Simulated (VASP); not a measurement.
# Density of states at the Fermi level: NEDOS in 7 materials

VASP 6.6.1, density of states at the Fermi level with PBE. Wanted: states at the Fermi level within 5 %; Fermi level on the dense mesh within 0.02 eV.

Each entry is the loosest tested value from which on all tighter ones lie within half of the tolerance of the tightest run of that material's series.

In 6 of the 7 materials the states at the Fermi level asks for a tighter value than the Fermi level on the dense mesh, in 1 it is the other way round.

| Material | States at the Fermi level: NEDOS | Fermi level on the dense mesh: NEDOS |
|---|---|---|
| Fe (Im-3m) | 1001 | ≤ 301 |
| AlCo (Pm-3m) | 1001 | ≤ 301 |
| Mo (Im-3m) | 1001 | ≤ 301 |
| W (Im-3m) | ≤ 301 | 1001 |
| Pt (Fm-3m) | 1001 | ≤ 301 |
| Ru (P6_3/mmc) | 1001 | ≤ 301 |
| AlFe (Pm-3m) | 1001 | ≤ 301 |

A ≤ means that even the loosest run tried was enough; a > means that the value before the tightest run was still off, so the need isn't settled.

Cost: 7 timed runs behind this (PBE relaxation) took 8.1 to 22 min of wall time each (median 13 min), on 2 MPI ranks of various AMD EPYC and Intel Xeon processors. Launch command: `mpirun -np 2 vasp_std > vasp.out`. The hosts were shared with other jobs, which can slow a run.
